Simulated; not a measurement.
Bands of YTe

```
Y Te
1.0
     0.00000    3.04750    3.04750
     3.04750    0.00000    3.04750
     3.04750    3.04750    0.00000
Y Te
1 1
Direct
  0.00000 0.00000 0.00000
  0.50000 0.50000 0.50000
```

Atoms are numbered in the order listed.

The geometry is COD entry 9008769, unchecked; take it as a test cell.

Spin polarisation is left out, and whether a magnetic state lies lower isn't shown here.

Computed with DFT, PBE, all-electron LAPW, Dirac equation with spin-orbit coupling.

Settings: a Γ-centred 9×9×9 k mesh, Fermi–Dirac smearing of 0.08 eV, basis error target 0.5 meV/atom, no spin polarisation.

Points in fractions of the reciprocal vectors of this cell: Γ (0, 0, 0), X (0.5, 0, 0.5), U (0.625, 0.25, 0.625), K (0.375, 0.375, 0.75), L (0.5, 0.5, 0.5), W (0.5, 0.25, 0.75). The path joins them by straight lines in the order Γ–X–U–K–Γ–L–W–X; legs that retrace an earlier one aren't tabulated. Energies are in eV from the Fermi level.

Problem. Is there a gap?

Solution. none: bands cross the Fermi level, a metal.

Problem. List the levels between -8 and 1.5 eV at the symmetry points.

Solution. 
Γ: -2.89 (×2), -1.92 (×4), -0.29 (×4), -0.24 (×2), 0.34 (×4)
X: -5.21 (×2), -3.63 (×2), -3.10 (×2), -1.93 (×2), 1.26 (×2)
U: -5.15 (×2), -4.79 (×2), -3.79 (×2), -0.49 (×2)
K: -5.15 (×2), -4.79 (×2), -3.79 (×2), -0.49 (×2)
L: -6.40 (×2), -4.37 (×2), -3.99 (×2)
W: -5.01 (×2), -4.55 (×2), -4.44 (×2), 0.73 (×2), 0.85 (×2), 1.49 (×2)

The run behind this (2 atoms in its input) took 1.7 min of wall time on one thread (processor not recorded). The program was a development build.
